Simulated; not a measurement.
Te on an As site in GaAs

All numbers below come from an electronic-structure code, DFT LDA, scalar-relativistic, plane waves, PAW. Settings: 420 eV cutoff, 2×2×2 k-mesh, Gaussian smearing of 0.02 eV, collinear spin in charge 0 alone.

Host crystal, relaxed:

```yaml
crystal:
  lattice:
    - [0.00000, 2.80169, 2.80169]
    - [2.80169, 0.00000, 2.80169]
    - [2.80169, 2.80169, 0.00000]
  atoms:
    - { symbol: Ga, position: [0.00000, 0.00000, 0.00000] }
    - { symbol: As, position: [0.75000, 0.75000, 0.75000] }
```

Supercell of 54 atoms, rows in host cell vectors: 0 3 0; 0 0 3; 3 0 0. Atoms relax at the host's cell from a start displaced at random by 0.06 Å near the defect, so other minima may exist. The cell is small, so energies carry finite-size errors of tenths of an eV. The host's Kohn–Sham gap is 0.49 eV. Charged cells are corrected for image charges with the computed static dielectric tensor (mean 15.8) and aligned with the host's potential at far atoms (alignment terms reach 0.10 eV). No band-filling term is added, and the Fermi level counts from the host's valence band top.

Spin-orbit coupling is left out, which matters for the bands and energies of heavy elements. Starting moments were lost in some runs.

Defect: Te on an As site at (0.750, 0.750, 0.750) of the host cell.

Problem. Does the neutral defect carry a moment, and how do its surroundings relax?

Solution. It adds no moment. The nearest neighbours before are 4 Ga at 2.43 Å; after relaxation the atoms near the site are 4 Ga at 2.64 Å; the largest move is 0.21 Å.

Problem. Charges +1, 0 were computed. Which is stable where in the gap?

Solution. Among the charges computed the stable one is +1 at the valence band top and stays so across the gap. In charge 0 the extra carrier would gain by moving to a band edge of the host, so it isn't bound in the gap. In charge 0 the cell has partly filled bands: a level of the defect may be part filled, the carrier may sit in the host's bands, or levels may cross between the k points, so transitions that involve it are doubtful. Levels between neighbouring charges: (+1/0) 0.68 eV.

Cost: 3 runs of about 3.5 core-hours in all, on Intel Xeon Processor @ 2.50GHz (Skylake/Cascade Lake) (shared hosts).